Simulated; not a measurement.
Method: DFT PBE, scalar-relativistic, plane waves, PAW. All cells share a 420 eV cutoff and Γ-centred k meshes spaced at most about 0.3 Å⁻¹ (about 0.25 or finer for metals, 2π included). No spin polarisation.

These are static total energies at zero pressure.

Two forms of AlRh were relaxed alike.

A.

```
CELL_PARAMETERS angstrom
3.94845 0.00000 0.00000
-1.97422 3.41946 0.00000
0.00000 0.00000 5.35120
ATOMIC_POSITIONS crystal
Al 0.33333 0.66667 0.87185
Al 0.66667 0.33333 0.12815
Rh 0.00000 0.00000 0.73147
Rh 0.00000 0.00000 0.26853
```

B.

```
CELL_PARAMETERS angstrom
2.94108 0.00000 0.00000
-1.47054 2.54705 0.00000
0.00000 0.00000 3.82244
ATOMIC_POSITIONS crystal
Al 0.00000 0.00000 0.00000
Rh 0.33333 0.66667 0.50000
```

Problem. Which is lower in energy, and by how much?

Solution. B is lower, by 0.70 eV/atom. A has space group P-3m1 (No. 164), 18.1 Å³/atom and no gap on its mesh; B has space group P-6m2 (No. 187), 14.3 Å³/atom and no gap. Counting all near atoms (those within 1.25 times the shortest distance at each site; a plus sign parts nearer from farther groups), A has Al 3+3, Rh 4+1 and B has Al 6+6, Rh 6+6. The denser one is the lower, and pressure would at first widen the difference. Both come from invented guesses. Shaken at random and relaxed again, A falls into a cell with the caesium chloride type, space group Pm-3m (No. 221), 0.99 eV/atom lower and the lowest form computed, so it is a saddle point or a shallow minimum.

Cells without such a test can be saddle points. Some types were kept out of the candidates beforehand, so the set may lack a known form.
